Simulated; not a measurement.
**NbC: one cell under several functionals**

How much do pressure and electronic structure of NbC hang on the functional? The cell is held and solved under LDA, PBEsol, r²SCAN.

Program: an electronic-structure code. Level of theory: DFT, scalar-relativistic, functionals as named in each step. These are calculated values, not measurements.

## Step 1: Starting point

It takes space group Fm-3m (No. 225, cubic). Conventional cell: a = 4.400 Å, b = 4.400 Å, c = 4.400 Å, α = 90.00°, β = 90.00°, γ = 90.00°. Around Nb (site symmetry m-3m) lie 6 C at 2.20 Å. C (site symmetry m-3m) is surrounded by 6 Nb at 2.20 Å.

Coordinates:

```
CELL_PARAMETERS angstrom
0.00000 2.20000 2.20000
2.20000 0.00000 2.20000
2.20000 2.20000 0.00000
ATOMIC_POSITIONS crystal
Nb 0.00000 0.00000 0.00000
C 0.50000 0.50000 0.50000
```

Atoms are numbered in the order of the input: Nb1, C2.

## Step 2: LDA, LAPW

The input, input.yaml:

```yaml
crystal:
  lattice:
    - [0.0, 2.2, 2.2]
    - [2.2, 0.0, 2.2]
    - [2.2, 2.2, 0.0]
  atoms:
    - { symbol: Nb, position: [0.0, 0.0, 0.0] }
    - { symbol: C, position: [0.5, 0.5, 0.5] }
kpoints:
  mp_grid: { grid: [14, 14, 14] }
  band_path:
    path:
      - [0.0, 0.0, 0.0]
      - [0.5, 0.0, 0.5]
      - [0.625, 0.25, 0.625]
      - [0.375, 0.375, 0.75]
      - [0.0, 0.0, 0.0]
      - [0.5, 0.5, 0.5]
      - [0.5, 0.25, 0.75]
      - [0.5, 0.0, 0.5]
    npoints: 5
scf:
  occupations: { method: fermi_dirac, width: 0.05 }
hamiltonian:
  xc: lda
  pseudopotentials: { kind: all_electron, lapw: { basis_error: 0.001 } }
output:
  forces: true
  stress: true
  eigenvalues: true
```

Started as:

```bash
dft run input.yaml --threads 1 --pin off --max-ram 2048MiB --backend cpu --events-out ev --progress --plain --runs-dir out
```

Output, shortened:

```text
LAPW: plane waves up to 8.828 Å⁻¹, error target 1.0e-3 eV per atom; small_component_spin mean_spin; C in spheres of 0.967 Å, 6 of its electrons in bands, Dirac shells []; Nb in spheres of 1.233 Å, 31 of its electrons in bands, Dirac shells []
[...]
Pseudopotentials: kind: all_electron
Pseudopotential: Nb, LAPW, valence charge 31, Koelling and Harmon's equation, gaussian nucleus
Pseudopotential: C, LAPW, valence charge 6, Koelling and Harmon's equation, gaussian nucleus
Functional definition: SPW92
[...]
Crystal: 2 atoms, lattice volume = 21.296 Å³
Basis set: ecut = 296.93477230697675 eV, 259 PW (Γ), exchange–correlation at level 2
Bands: 23, of which v1, the nominal top of the filled ones, is band 19 counted from 1 (18 counted from 0)
Symmetry: 48 space group operations
Space group: Fm-3m (ITA 225), of the structure as read, at distance tolerance 2.8e-5 Å
k-points: 104 of 2744
[...]
SCF iter   1: F=—  HF=-104870.069406 eV  |F-HF|=—  |Δ(HF+E_count)|=         —  Δρ=1.84e-1  dr2=9.17e0  ethr=2.48e-2  ⟨swp⟩=2.0  Hψ=15219  notcnv=0
[...]
the basis was enlarged: its passes take 39.9 KiB over the memory plan, 1 of 1 planned eigensolver slots
[...]
SCF iter  10: F=-104866.369169 eV  HF=-104866.369169 eV  |F-HF|=7.09e-9  |Δ(HF+E_count)|=   5.20e-8  Δρ=6.73e-6  dr2=1.08e-8  ethr=5.68e-10  ⟨swp⟩=2.0  Hψ=7783  notcnv=0
[...]
NSCF: frozen V_eff on 36 k-points
SCF converged after 10 iterations
Free energy (F): -104866.369169 eV
[...]
E sigma→0 (E₀):  -104866.366311 eV
Entropy (-TS):   -0.005716 eV (-2.858 meV/atom)
Fermi energy:    21.480742 eV
[...]
--- Forces (eV/Å), atoms counted from 1 ---
  atom   1  Nb    -0.00000000    -0.00000000    -0.00000000
  atom   2  C      0.00000000    -0.00000000    -0.00000000
[...]
--- Stress (GPa, compression-positive) ---
        6.355632       0.000000       0.000000
        0.000000       6.355632       0.000000
        0.000000       0.000000       6.355632
  P = ⅓ Tr σ = 6.3556 GPa (63.556 kbar)
--- Band table (eV; the first three rows and the last of 104) ---
[...]
```

It took 25 s on 1 thread of Arm Neoverse V1, shared host; peak memory 0.38 GiB.

Result: pressure 6.36 GPa; no gap.

## Step 3: LDA, PAW

input.yaml, as its differences from that of step 2:

```diff
@@ -25,3 +25,3 @@
   xc: lda
-  pseudopotentials: { kind: all_electron, lapw: { basis_error: 0.001 } }
+  pseudopotentials: { kind: paw }
 output:
@@ -30 +30,2 @@
   eigenvalues: true
+  efg: { contact_densities: true }
```

Started as:

```bash
dft run input.yaml --threads 1 --pin off --max-ram 2048MiB --backend cpu --events-out ev --progress --plain --runs-dir out
```

Output, shortened:

```text
Nb: output.efg is read without spin–orbit coupling, which moves field gradients at and beside such atoms by some per cent and up to a factor of two; PAW files take it under magnetization.noncollinear and magnetization.spin_orbit
[...]
Pseudopotentials: kind: paw
Pseudopotential: Nb, paw, valence charge 13, recommended cutoff 420 eV (normal)
Pseudopotential: C, paw, valence charge 4, recommended cutoff 420 eV (normal)
Functional definition: SPW92
[...]
Crystal: 2 atoms, lattice volume = 21.296 Å³
Basis set: ecut = 420 eV, 411 PW (Γ)
Bands: 13, of which v1, the nominal top of the filled ones, is band 9 counted from 1 (8 counted from 0)
Symmetry: 48 space group operations
Space group: Fm-3m (ITA 225), of the structure as read, at distance tolerance 2.8e-5 Å
k-points: 104 of 2744
[...]
  atom   1  Nb    -0.00000000     0.00000000    -0.00000000
  atom   2  C      0.00000000    -0.00000000     0.00000000
[...]
--- Stress (GPa, compression-positive) ---
        6.369216       0.000000       0.000000
       -0.000000       6.369216      -0.000000
        0.000000      -0.000000       6.369216
  P = ⅓ Tr σ = 6.3692 GPa (63.692 kbar)
--- PAW observables at the nuclei: V_zz in 10²¹ V/m², potentials from the cell's mean, atoms counted from 1 ---
  atom   1  Nb V_zz =    -0.000000   η = 0.0000   by run symmetry: forbidden
            electrostatic potential = -6145.946940 V   contact ρ = 538572.453113 e/Å³
  atom   2  C  V_zz =    -0.000000   η = 0.0000   by run symmetry: forbidden
            electrostatic potential = -427.713104 V   contact ρ = 852.814502 e/Å³
--- Band table (eV; the first three rows and the last of 104) ---
  k-point 0: bands = ["-35.9738", "-11.7127", "-11.7127", "-11.7127", "5.9724", "18.0989", "18.0989", "18.0989", "19.2504", "19.2504", "19.2504", "19.9094", "19.9094", "27.7887", "29.4705", "42.6869", "42.6869"]
[...]
```

It took 4.8 s on 1 thread of Arm Neoverse V1, shared host; peak memory 0.34 GiB.

This run gives: pressure 6.37 GPa; no gap.

## Step 4: PBEsol, LAPW

input.yaml, as its differences from that of step 3:

```diff
@@ -24,4 +24,4 @@
 hamiltonian:
-  xc: lda
-  pseudopotentials: { kind: paw }
+  xc: pbesol
+  pseudopotentials: { kind: all_electron, lapw: { basis_error: 0.001 } }
 output:
@@ -30,2 +30 @@
   eigenvalues: true
-  efg: { contact_densities: true }
```

Started as:

```bash
dft run input.yaml --threads 1 --pin off --max-ram 2048MiB --backend cpu --events-out ev --progress --plain --runs-dir out
```

Output, shortened:

```text
LAPW: plane waves up to 8.829 Å⁻¹, error target 1.0e-3 eV per atom; small_component_spin mean_spin; C in spheres of 0.966 Å, 6 of its electrons in bands, Dirac shells []; Nb in spheres of 1.234 Å, 31 of its electrons in bands, Dirac shells []
[...]
Pseudopotentials: kind: all_electron
Pseudopotential: Nb, LAPW, valence charge 31, Koelling and Harmon's equation, gaussian nucleus
Pseudopotential: C, LAPW, valence charge 6, Koelling and Harmon's equation, gaussian nucleus
Functional definition: PBEsol
[...]
Crystal: 2 atoms, lattice volume = 21.296 Å³
Basis set: ecut = 296.98175266286626 eV, 259 PW (Γ), exchange–correlation at level 2
Bands: 23, of which v1, the nominal top of the filled ones, is band 19 counted from 1 (18 counted from 0)
Symmetry: 48 space group operations
Space group: Fm-3m (ITA 225), of the structure as read, at distance tolerance 2.8e-5 Å
k-points: 104 of 2744
[...]
the basis was enlarged: its passes take 135.4 KiB over the memory plan, 1 of 1 planned eigensolver slots
[...]
SCF iter  10: F=-104922.746685 eV  HF=-104922.746685 eV  |F-HF|=5.25e-9  |Δ(HF+E_count)|=   5.29e-8  Δρ=6.27e-6  dr2=8.71e-9  ethr=4.97e-10  ⟨swp⟩=2.0  Hψ=7782  notcnv=0
[...]
NSCF: frozen V_eff on 36 k-points
SCF converged after 10 iterations
Free energy (F): -104922.746685 eV
[...]
E sigma→0 (E₀):  -104922.743821 eV
Entropy (-TS):   -0.005728 eV (-2.864 meV/atom)
Fermi energy:    21.645253 eV
[...]
--- Forces (eV/Å), atoms counted from 1 ---
  atom   1  Nb    -0.00000000     0.00000000     0.00000000
  atom   2  C      0.00000000    -0.00000000    -0.00000000
[...]
--- Stress (GPa, compression-positive) ---
       11.575332       0.000000      -0.000000
        0.000000      11.575332      -0.000000
       -0.000000      -0.000000      11.575332
  P = ⅓ Tr σ = 11.5753 GPa (115.753 kbar)
--- Band table (eV; the first three rows and the last of 104) ---
[...]
```

Wall time 25 s (1 thread of Arm Neoverse V1, shared host); peak memory 0.38 GiB.

In short: pressure 11.58 GPa; no gap.

## Step 5: PBEsol, PAW

input.yaml, as its differences from that of step 4:

```diff
@@ -25,3 +25,3 @@
   xc: pbesol
-  pseudopotentials: { kind: all_electron, lapw: { basis_error: 0.001 } }
+  pseudopotentials: { kind: paw }
 output:
@@ -30 +30,6 @@
   eigenvalues: true
+  efg: { contact_densities: true }
+  write_density: true
+  write_potential: true
+  elf: true
+  volumetric_format: npy
```

Started as:

```bash
dft run input.yaml --threads 1 --pin off --max-ram 2048MiB --backend cpu --events-out ev --progress --plain --runs-dir out
```

Output, shortened:

```text
Nb: output.efg is read without spin–orbit coupling, which moves field gradients at and beside such atoms by some per cent and up to a factor of two; PAW files take it under magnetization.noncollinear and magnetization.spin_orbit
[...]
Pseudopotentials: kind: paw
Pseudopotential: Nb, paw, valence charge 13, recommended cutoff 420 eV (normal)
Pseudopotential: C, paw, valence charge 4, recommended cutoff 420 eV (normal)
Functional definition: PBEsol
[...]
Crystal: 2 atoms, lattice volume = 21.296 Å³
Basis set: ecut = 420 eV, 411 PW (Γ), exchange–correlation on 48×48×48 points (8 copies of the dense FFT grid, shifted against one another)
Bands: 13, of which v1, the nominal top of the filled ones, is band 9 counted from 1 (8 counted from 0)
Symmetry: 48 space group operations
Space group: Fm-3m (ITA 225), of the structure as read, at distance tolerance 2.8e-5 Å
k-points: 104 of 2744
[...]
  atom   1  Nb    -0.00000000     0.00000000     0.00000000
  atom   2  C      0.00000000    -0.00000000    -0.00000000
[...]
--- Stress (GPa, compression-positive) ---
       11.631007      -0.000000       0.000000
       -0.000000      11.631007       0.000000
        0.000000      -0.000000      11.631007
  P = ⅓ Tr σ = 11.6310 GPa (116.310 kbar)
--- PAW observables at the nuclei: V_zz in 10²¹ V/m², potentials from the cell's mean, atoms counted from 1 ---
  atom   1  Nb V_zz =    +0.000000   η = 0.0000   by run symmetry: forbidden
            electrostatic potential = -6145.656601 V   contact ρ = 540033.788080 e/Å³
  atom   2  C  V_zz =    +0.000000   η = 0.0000   by run symmetry: forbidden
            electrostatic potential = -427.405893 V   contact ρ = 862.169354 e/Å³
--- Band table (eV; the first three rows and the last of 104) ---
  k-point 0: bands = ["-35.8450", "-11.5581", "-11.5581", "-11.5581", "6.0196", "18.2630", "18.2630", "18.2630", "19.4285", "19.4285", "19.4285", "20.0709", "20.0709", "27.8544", "29.5386", "42.7549", "42.7549"]
[...]
```

Wall time 5.1 s (1 thread of Arm Neoverse V1, shared host); peak memory 0.35 GiB.

This run gives: pressure 11.63 GPa; no gap.

## Step 6: r²SCAN, LAPW

input.yaml, as its differences from that of step 5:

```diff
@@ -24,4 +24,4 @@
 hamiltonian:
-  xc: pbesol
-  pseudopotentials: { kind: paw }
+  xc: r2scan
+  pseudopotentials: { kind: all_electron, lapw: { basis_error: 0.001 } }
 output:
@@ -30,6 +30 @@
   eigenvalues: true
-  efg: { contact_densities: true }
-  write_density: true
-  write_potential: true
-  elf: true
-  volumetric_format: npy
```

Started as:

```bash
dft run input.yaml --threads 1 --pin off --max-ram 2048MiB --backend cpu --events-out ev --progress --plain --runs-dir out
```

Output, shortened:

```text
LAPW: plane waves up to 8.832 Å⁻¹, error target 1.0e-3 eV per atom; small_component_spin mean_spin; C in spheres of 0.966 Å, 6 of its electrons in bands, Dirac shells []; Nb in spheres of 1.234 Å, 31 of its electrons in bands, Dirac shells []
[...]
Pseudopotentials: kind: all_electron
Pseudopotential: Nb, LAPW, valence charge 31, Koelling and Harmon's equation, gaussian nucleus
Pseudopotential: C, LAPW, valence charge 6, Koelling and Harmon's equation, gaussian nucleus
Functional definition: r2SCAN
[...]
Crystal: 2 atoms, lattice volume = 21.296 Å³
Basis set: ecut = 297.2052895226159 eV, 259 PW (Γ), exchange–correlation at level 3
Bands: 23, of which v1, the nominal top of the filled ones, is band 19 counted from 1 (18 counted from 0)
Symmetry: 48 space group operations
Space group: Fm-3m (ITA 225), of the structure as read, at distance tolerance 2.8e-5 Å
k-points: 104 of 2744
[...]
the basis was enlarged: its passes take 2.5 MiB over the memory plan, 1 of 1 planned eigensolver slots
[...]
SCF iter  10: F=-105000.390788 eV  HF=-105000.390788 eV  |F-HF|=1.21e-8  |Δ(HF+E_count)|=   1.09e-7  Δρ=5.89e-6  dr2=5.10e-9  dr2_τ=1.35e-10  ethr=5.47e-10  ⟨swp⟩=3.0  Hψ=8132  notcnv=0
[...]
NSCF: frozen V_eff on 36 k-points
SCF converged after 10 iterations
Free energy (F): -105000.390788 eV
[...]
E sigma→0 (E₀):  -105000.388034 eV
Entropy (-TS):   -0.005508 eV (-2.754 meV/atom)
Fermi energy:    21.905584 eV
[...]
--- Forces (eV/Å), atoms counted from 1 ---
  atom   1  Nb    -0.00000000    -0.00000000    -0.00000000
  atom   2  C      0.00000000    -0.00000000     0.00000000
[...]
--- Stress (GPa, compression-positive) ---
       19.269037      -0.000000       0.000000
       -0.000000      19.269037       0.000000
        0.000000       0.000000      19.269037
  P = ⅓ Tr σ = 19.2690 GPa (192.690 kbar)
--- Band table (eV; the first three rows and the last of 104) ---
[...]
```

Wall time 29 s (1 thread of Arm Neoverse V1, shared host); peak memory 0.45 GiB.

In short: pressure 19.27 GPa; no gap.

## Step 7: r²SCAN, PAW

input.yaml, as its differences from that of step 6:

```diff
@@ -25,3 +25,3 @@
   xc: r2scan
-  pseudopotentials: { kind: all_electron, lapw: { basis_error: 0.001 } }
+  pseudopotentials: { kind: paw }
 output:
@@ -30 +30,2 @@
   eigenvalues: true
+  efg: { contact_densities: true }
```

Started as:

```bash
dft run input.yaml --threads 1 --pin off --max-ram 2048MiB --backend cpu --events-out ev --progress --plain --runs-dir out
```

Output, shortened:

```text
Nb: output.efg is read without spin–orbit coupling, which moves field gradients at and beside such atoms by some per cent and up to a factor of two; PAW files take it under magnetization.noncollinear and magnetization.spin_orbit
[...]
Pseudopotentials: kind: paw
Pseudopotential: Nb, paw, valence charge 13, recommended cutoff 500 eV (meta_gga)
Pseudopotential: C, paw, valence charge 4, recommended cutoff 500 eV (meta_gga)
Functional definition: r2SCAN
[...]
Crystal: 2 atoms, lattice volume = 21.296 Å³
Basis set: ecut = 500 eV, 537 PW (Γ), exchange–correlation on 96×96×96 points (64 copies of the dense FFT grid, shifted against one another)
Bands: 13, of which v1, the nominal top of the filled ones, is band 9 counted from 1 (8 counted from 0)
Symmetry: 48 space group operations
Space group: Fm-3m (ITA 225), of the structure as read, at distance tolerance 2.8e-5 Å
k-points: 104 of 2744
[...]
  atom   1  Nb    -0.00000000     0.00000000    -0.00000000
  atom   2  C      0.00000000    -0.00000000     0.00000000
[...]
--- Stress (GPa, compression-positive) ---
       19.284119       0.000000       0.000000
        0.000000      19.284119       0.000000
       -0.000000       0.000000      19.284119
  P = ⅓ Tr σ = 19.2841 GPa (192.841 kbar)
--- PAW observables at the nuclei: V_zz in 10²¹ V/m², potentials from the cell's mean, atoms counted from 1 ---
  atom   1  Nb V_zz =    -0.000000   η = 0.0000   by run symmetry: forbidden
            electrostatic potential = -6144.985398 V   contact ρ = 540520.206586 e/Å³
  atom   2  C  V_zz =    +0.000000   η = 0.0000   by run symmetry: forbidden
            electrostatic potential = -427.712758 V   contact ρ = 867.078067 e/Å³
--- Band table (eV; the first three rows and the last of 104) ---
  k-point 0: bands = ["-37.6834", "-12.6178", "-12.6178", "-12.6178", "5.3487", "18.5120", "18.5120", "18.5120", "19.5235", "19.5235", "19.5235", "20.3010", "20.3010", "28.6770", "30.5419", "43.6413", "43.6413"]
[...]
```

It took 8.6 s on 1 thread of Arm Neoverse V1, shared host; peak memory 0.39 GiB.

In short: pressure 19.28 GPa; no gap.

## Step 8: Functionals side by side

| run | pressure (GPa) | SCF cycles, all passes | time |
| --- | --- | --- | --- |
| LDA, LAPW | 6.36 | 10 | 25 s |
| LDA, PAW | 6.37 | 6 | 4.8 s |
| PBEsol, LAPW | 11.58 | 10 | 25 s |
| PBEsol, PAW | 11.63 | 6 | 5.1 s |
| r²SCAN, LAPW | 19.27 | 10 | 29 s |
| r²SCAN, PAW | 19.28 | 6 | 8.6 s |

## Step 9: Summary of results

```
               quantity      value
   pressure, LDA (LAPW)   6.36 GPa
pressure, PBEsol (LAPW)  11.58 GPa
pressure, r²SCAN (LAPW)  19.27 GPa
```

In words: At the same cell the pressure rises in the order LDA (6.4 GPa) < PBEsol (11.6 GPa) < r²SCAN (19.3 GPa) (LAPW): the lower it is, the smaller the cell that the functional wants. Over the pairs set side by side here (LDA, PBEsol, r²SCAN), PAW stays within 0.06 GPa of LAPW.
